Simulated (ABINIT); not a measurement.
# HfS2 (P-3m1) in ABINIT: settings compared

The runs below take HfS2 through single point, with PBE, LDA.

Everything below comes from runs of ABINIT 10.8.3 (patched build). Logs are shortened: lines on timing, memory, paths and dates and some standing lists are left out, and cuts for length are marked. The log counts tension as positive stress, the text compression.

### 1 The structure

Symmetry: P-3m1, No. 164, trigonal system. Conventional cell: a = 3.640 Å, b = 3.640 Å, c = 6.056 Å, α = 90.00°, β = 90.00°, γ = 120.00°. Hf (site symmetry -3m) has 6 S at 2.54 Å as nearest neighbours. S (site symmetry 3m) is surrounded by 3 Hf at 2.54 Å.

The cell is a database's computed one.

### 2 Single point, PBE, spin-orbit coupling, no magnetisation

The input, run.abi:

```
pp_dirpath "./"
pseudos "Hf.GGA_PBE-JTH.xml, S.GGA_PBE-JTH.xml"

acell 6.8779684858 6.8779684858 11.4433545989
rprim
     1.0000000000     0.0000000000     0.0000000000
    -0.5000000000     0.8660254038     0.0000000000
     0.0000000000     0.0000000000     1.0000000000
ntypat 2
znucl 72 16
natom 3
typat 1 2 2
xred
     0.0000000000     0.0000000000     0.0000000000
     0.3333333333     0.6666666667     0.2360479500
     0.6666666667     0.3333333333     0.7639520500

ecut 15.0
pawecutdg 30.0

kptopt 4
ngkpt 6 6 4
nshiftk 1
shiftk 0.0 0.0 0.0

ixc 11

nband 32
occopt 3
tsmear 0.05 eV

nspinor 2
nspden 1
pawspnorb 1

nstep 100
tolvrs 1.0e-9

iomode 3
prtwf 0
prtden 0
prteig 0
prtebands 0
```

Potentials or basis: JTH PAW PBE v2.0.

On the command line:

```bash
> abinit run.abi > log 2>&1
```

run.abo:

```text
.Version 10.8.3 of ABINIT
 Symmetries : space group P3 2 1 (#150); Bravais hP (primitive hexag.)
================================================================================
 Values of the parameters that define the memory need of the present run
     intxc =       0    ionmov =       0      iscf =      17    lmnmax =      18
     lnmax =       6     mgfft =      40  mpssoang =       3    mqgrid =    3001
     natom =       3  nloc_mem =       2    nspden =       1   nspinor =       2
    nsppol =       1      nsym =       6    n1xccc =       1    ntypat =       2
    occopt =       3   xclevel =       2
       mpw =        1320          nfft =       23040          nkpt =          34
 PAW method is used; the additional fine FFT grid is defined by:
   mgfftf=        60    nfftf =     77760
================================================================================
================================================================================

--------------------------------------------------------------------------------
------------- Echo of variables that govern the present computation ------------
--------------------------------------------------------------------------------
 -outvars: echo values of preprocessed input variables --------
            acell      6.8779684858E+00  6.8779684858E+00  1.1443354599E+01 Bohr
              amu      1.78490000E+02  3.20660000E+01
             ecut      1.50000000E+01 Hartree
              ixc          11
           kptopt           4
         kptrlatt        6    0    0      0    6    0      0    0    4
          kptrlen      4.12678109E+01
            natom           3
            nband          32
            ngfft          24      24      40
          ngfftdg          36      36      60
             nkpt          34
          nspinor           2
            nstep         100
             nsym           6
           ntypat           2
           occopt           3
        pawcpxocc           2
        pawecutdg      3.00000000E+01 Hartree
        pawspnorb           1
         pawxcdev           0
           prtden           0
        prtebands           0
           prteig           0
            prtwf           0
            rprim      1.0000000000E+00  0.0000000000E+00  0.0000000000E+00
                      -5.0000000000E-01  8.6602540380E-01  0.0000000000E+00
                       0.0000000000E+00  0.0000000000E+00  1.0000000000E+00
          spgroup         150
           tolvrs      1.00000000E-09
           tsmear      1.83746611E-03 Hartree
            typat      1  2  2
           useylm           1
           xangst      0.0000000000E+00  0.0000000000E+00  0.0000000000E+00
                      -6.7347316197E-17  2.1013610927E+00  1.4294031062E+00
[... 155 lines left out ...]
 frms,max,avg= 1.4982456E-03 3.1782589E-03   0.000E+00  0.000E+00  0.000E+00 h/b

 cartesian forces (eV/Angstrom) at end:
    1     -0.00000000000000    -0.00000000000000    -0.00000000000000
    2      0.00000000000000     0.00000000000000     0.16343264439136
    3     -0.00000000000000    -0.00000000000000    -0.16343264439136
 frms,max,avg= 7.7042887E-02 1.6343264E-01   0.000E+00  0.000E+00  0.000E+00 e/A
 length scales=  6.877968485800  6.877968485800 11.443354598900 bohr
              =  3.639664177525  3.639664177525  6.055562465912 angstroms
 Fermi (or HOMO) energy (hartree) =   0.06502   Average Vxc (hartree)=  -0.35187
 Eigenvalues (hartree) for nkpt=  34  k points:
 kpt#   1, nband= 32, wtk=  0.00694, kpt=  0.0000  0.0000  0.0000 (reduced coord)
  -2.23735   -2.23735   -1.25816   -1.25816   -1.00257   -1.00257   -0.99881   -0.99881
  -0.43463   -0.43463   -0.37357   -0.37357   -0.12383   -0.12383   -0.05877   -0.05877
  -0.05746   -0.05746    0.03663    0.03663    0.04237    0.04237    0.04393    0.04393
   0.11570    0.11570    0.11736    0.11736    0.14385    0.14385    0.24593    0.24712
      occupation numbers for kpt#   1
   1.00000    1.00000    1.00000    1.00000    1.00000    1.00000    1.00000    1.00000
   1.00000    1.00000    1.00000    1.00000    1.00000    1.00000    1.00000    1.00000
   1.00000    1.00000    1.00000    1.00000    1.00000    1.00000    0.99999    0.99999
   0.00000    0.00000    0.00000    0.00000    0.00000    0.00000    0.00000    0.00000
 prteigrs : prtvol=0 or 1, do not print more k-points.

--- !EnergyTerms
iteration_state     : {dtset: 1, }
comment             : Components of total free energy in Hartree
kinetic             :  1.41466460174342E+01
hartree             :  1.75900370757896E+01
xc                  : -1.64208882645338E+01
Ewald energy        : -4.65583702363264E+01
psp_core            :  5.08333655752346E+00
local_psp           : -2.90016420981569E+01
PAW spherical_terms : -1.57217859519352E+01
internal            : -7.08826669002050E+01
'-kT*entropy'       : -2.74001107505807E-08
total_energy        : -7.08826669276051E+01
total_energy_eV     : -1.92881562791228E+03
...

--- !EnergyTermsDC
iteration_state     : {dtset: 1, }
comment             : '"Double-counting" decomposition of free energy'
band_energy         : -1.31072355185848E+01
Ewald energy        : -4.65583702363264E+01
psp_core            :  5.08333655752346E+00
xc_dc               : -2.24978421816206E+01
PAW spherical_terms :  6.19744074275594E+00
internal            : -7.08826706362523E+01
'-kT*entropy'       : -2.74001107505807E-08
total_energy_dc     : -7.08826706636524E+01
total_energy_dc_eV  : -1.92881572957531E+03
...

--- !EnergyTermsWithPAWCore
iteration_state     : {dtset: 1, }
comment             : 'Components of total free energy, including PAW core contributions'
Total energy        : -1.58770786464940E+04
Total energy DC     : -1.58770786502301E+04
Total energy (eV)   : -4.32037319507566E+05
Total energy DC (eV): -4.32037319609229E+05
...

 Cartesian components of stress tensor (hartree/bohr^3)
  sigma(1 1)= -3.13971899E-05  sigma(3 2)=  0.00000000E+00
  sigma(2 2)= -3.13971903E-05  sigma(3 1)=  0.00000000E+00
  sigma(3 3)= -5.34227525E-05  sigma(2 1)=  0.00000000E+00

-Cartesian components of stress tensor (GPa)         [Pressure=  1.1397E+00 GPa]
- sigma(1 1)= -9.23737220E-01  sigma(3 2)=  0.00000000E+00
- sigma(2 2)= -9.23737231E-01  sigma(3 1)=  0.00000000E+00
- sigma(3 3)= -1.57175164E+00  sigma(2 1)=  0.00000000E+00

== END DATASET(S) ==============================================================
================================================================================

 -outvars: echo values of variables after computation  --------
            acell      6.8779684858E+00  6.8779684858E+00  1.1443354599E+01 Bohr
           etotal     -7.0882670664E+01
            fcart     -5.2198460029E-29 -3.0136794949E-29 -0.0000000000E+00
                       1.0439692006E-28  6.0273589897E-29  3.1782589130E-03
                      -5.2198460029E-29 -3.0136794949E-29 -3.1782589130E-03
            rprim      1.0000000000E+00  0.0000000000E+00  0.0000000000E+00
                      -5.0000000000E-01  8.6602540380E-01  0.0000000000E+00
                       0.0000000000E+00  0.0000000000E+00  1.0000000000E+00
           strten     -3.1397189944E-05 -3.1397190333E-05 -5.3422752479E-05
                       0.0000000000E+00  0.0000000000E+00  0.0000000000E+00
           xangst      0.0000000000E+00  0.0000000000E+00  0.0000000000E+00
                      -6.7347316197E-17  2.1013610927E+00  1.4294031062E+00
                       1.8198320888E+00  1.0506805463E+00  4.6261593597E+00
             xred      0.0000000000E+00  0.0000000000E+00  0.0000000000E+00
                       3.3333333333E-01  6.6666666667E-01  2.3604795000E-01
                       6.6666666667E-01  3.3333333333E-01  7.6395205000E-01
 Calculation completed.
```

Wall time 2 min (1 thread of Intel Xeon at 2.70GHz, shared host); peak memory 0.15 GiB.

What came out:

```yaml
Free_energy: -1928.8157 eV
Largest_force: 0.163 eV/Å
Band_gap_on_the_k_mesh: 1.15 eV, indirect (least direct gap 1.95 eV)
Valence_electrons_inside_the_program's_atomic_spheres: Hf 9.39; S 3.62
```

Forces in eV/Å, atoms in the order of the input:
```
Hf   0.000  0.000  0.000
S    0.000  0.000  0.163
S    0.000  0.000 -0.163
```

Caveat: the cutoff is too short for stress, so the log's stress isn't used; this functional lacks dispersion, which binds the layers, so the pressure and a relaxed spacing across them are unreliable.

### 3 Single point, LDA

The input, run.abi:

```
pp_dirpath "./"
pseudos "Hf.upf, S.upf"

acell 3*1.0
rprim
     6.8779684858     0.0000000000     0.0000000000
    -3.4389842429     5.9564954351     0.0000000000
     0.0000000000     0.0000000000    11.4433545989
ntypat 2
znucl 72 16
natom 3
typat 1 2 2
xred
     0.0000000000     0.0000000000     0.0000000000
     0.3333333333     0.6666666667     0.2360479500
     0.6666666667     0.3333333333     0.7639520500

ecut 25.0

kptopt 1
ngkpt 6 6 4
nshiftk 1
shiftk 0.0 0.0 0.0

ixc 7

nband 16
occopt 3
tsmear 0.05 eV

nstep 100
tolvrs 1.0e-10

iomode 3
prtwf 0
prteig 0
prtebands 0
prtden 1
prtvha 1
prtvclmb 1
prtpot 1
prtelf 1
```

Potentials or basis: PseudoDojo NC SR LDA v0.4.1 standard.

On the command line:

```bash
> abinit run.abi > log 2>&1
```

run.abo:

```text
.Version 10.8.3 of ABINIT
 Symmetries : space group P-3 m 1 (#164); Bravais hP (primitive hexag.)
================================================================================
 Values of the parameters that define the memory need of the present run
     intxc =       0    ionmov =       0      iscf =       7    lmnmax =       8
     lnmax =       8     mgfft =      54  mpssoang =       4    mqgrid =    3001
     natom =       3  nloc_mem =       1    nspden =       1   nspinor =       1
    nsppol =       1      nsym =      12    n1xccc =    2501    ntypat =       2
    occopt =       3   xclevel =       1
       mpw =        2820          nfft =       55296          nkpt =          24
================================================================================
================================================================================

--------------------------------------------------------------------------------
------------- Echo of variables that govern the present computation ------------
--------------------------------------------------------------------------------
 -outvars: echo values of preprocessed input variables --------
            acell      1.0000000000E+00  1.0000000000E+00  1.0000000000E+00 Bohr
              amu      1.78490000E+02  3.20660000E+01
             ecut      2.50000000E+01 Hartree
              ixc           7
         kptrlatt        6    0    0      0    6    0      0    0    4
          kptrlen      4.12678109E+01
            natom           3
            nband          16
            ngfft          32      32      54
             nkpt          24
            nstep         100
             nsym          12
           ntypat           2
           occopt           3
        prtebands           0
           prteig           0
           prtelf           1
           prtpot           1
         prtvclmb           1
           prtvha           1
            prtwf           0
            rprim      6.8779684858E+00  0.0000000000E+00  0.0000000000E+00
                      -3.4389842429E+00  5.9564954351E+00  0.0000000000E+00
[... 153 lines left out ...]

 cartesian forces (hartree/bohr) at end:
    1     -0.00000000000000    -0.00000000000000    -0.00000000000000
    2      0.00000000000000     0.00000000000000    -0.00604667371970
    3     -0.00000000000000     0.00000000000000     0.00604667371970
 frms,max,avg= 2.8504293E-03 6.0466737E-03   0.000E+00  0.000E+00  0.000E+00 h/b

 cartesian forces (eV/Angstrom) at end:
    1     -0.00000000000000    -0.00000000000000    -0.00000000000000
    2      0.00000000000000     0.00000000000000    -0.31093246423247
    3     -0.00000000000000     0.00000000000000     0.31093246423247
 frms,max,avg= 1.4657497E-01 3.1093246E-01   0.000E+00  0.000E+00  0.000E+00 e/A
 length scales=  1.000000000000  1.000000000000  1.000000000000 bohr
              =  0.529177210544  0.529177210544  0.529177210544 angstroms
 Fermi (or HOMO) energy (hartree) =   0.17386   Average Vxc (hartree)=  -0.36784
 Eigenvalues (hartree) for nkpt=  24  k points:
 kpt#   1, nband= 16, wtk=  0.00694, kpt=  0.0000  0.0000  0.0000 (reduced coord)
  -2.12354   -0.97166   -0.96778   -0.96778   -0.32223   -0.26028   -0.01507    0.05244
   0.05244    0.15218    0.15350    0.15350    0.22362    0.22362    0.24803    0.34573
      occupation numbers for kpt#   1
   2.00000    2.00000    2.00000    2.00000    2.00000    2.00000    2.00000    2.00000
   2.00000    1.99999    1.99997    1.99997    0.00000    0.00000    0.00000    0.00000
 prteigrs : prtvol=0 or 1, do not print more k-points.

--- !EnergyTerms
iteration_state     : {dtset: 1, }
comment             : Components of total free energy in Hartree
kinetic             :  2.20910842533439E+01
hartree             :  1.85383039727167E+01
xc                  : -2.04599764130646E+01
Ewald energy        : -4.65583702364969E+01
psp_core            :  2.00835291374941E+00
local_psp           : -5.99905614549387E+01
non_local_psp       :  5.63332971658252E+00
internal            : -7.87378372481076E+01
'-kT*entropy'       : -8.39711735367587E-08
total_energy        : -7.87378373320788E+01
total_energy_eV     : -2.14256570381642E+03
band_energy         : -1.03979395028796E+01
...

 Cartesian components of stress tensor (hartree/bohr^3)
  sigma(1 1)=  1.78331923E-04  sigma(3 2)=  0.00000000E+00
  sigma(2 2)=  1.78331923E-04  sigma(3 1)=  0.00000000E+00
  sigma(3 3)=  1.22294138E-04  sigma(2 1)=  0.00000000E+00

-Cartesian components of stress tensor (GPa)         [Pressure= -4.6971E+00 GPa]
- sigma(1 1)=  5.24670631E+00  sigma(3 2)=  0.00000000E+00
- sigma(2 2)=  5.24670631E+00  sigma(3 1)=  0.00000000E+00
- sigma(3 3)=  3.59801775E+00  sigma(2 1)=  0.00000000E+00

== END DATASET(S) ==============================================================
================================================================================

 -outvars: echo values of variables after computation  --------
            acell      1.0000000000E+00  1.0000000000E+00  1.0000000000E+00 Bohr
           etotal     -7.8737837332E+01
            fcart     -0.0000000000E+00 -6.0273589898E-29 -2.8912057933E-19
                       1.5659538009E-28  3.0136794949E-29 -6.0466737197E-03
                      -1.5659538009E-28  3.0136794949E-29  6.0466737197E-03
            rprim      6.8779684858E+00  0.0000000000E+00  0.0000000000E+00
                      -3.4389842429E+00  5.9564954351E+00  0.0000000000E+00
                       0.0000000000E+00  0.0000000000E+00  1.1443354599E+01
           strten      1.7833192274E-04  1.7833192278E-04  1.2229413761E-04
                       0.0000000000E+00  0.0000000000E+00  0.0000000000E+00
           xangst      0.0000000000E+00  0.0000000000E+00  0.0000000000E+00
                       1.0173469168E-16  2.1013610926E+00  1.4294031062E+00
                       1.8198320888E+00  1.0506805463E+00  4.6261593597E+00
             xred      0.0000000000E+00  0.0000000000E+00  0.0000000000E+00
                       3.3333333333E-01  6.6666666667E-01  2.3604795000E-01
                       6.6666666667E-01  3.3333333333E-01  7.6395205000E-01
 Calculation completed.
```

Wall time 53 s (1 thread of Intel Xeon at 2.70GHz, shared host); peak memory 0.08 GiB.

What came out:

* Free energy: -2142.5657 eV
* Largest force: 0.311 eV/Å
* Band gap on the k mesh: 1.07 eV, indirect (least direct gap 1.84 eV)
* Valence electrons inside the program's atomic spheres: Hf 8.34; S 3.94

Forces on the atoms (eV/Å):
```
Hf   0.000  0.000  0.000
S    0.000  0.000 -0.311
S    0.000  0.000  0.311
```

Caveat: the cutoff is too short for stress, so the log's stress isn't used; spin-orbit coupling is left out, which moves the levels of the heavy elements. Expect the measured gap to be larger: semilocal functionals such as LDA lack the derivative discontinuity.
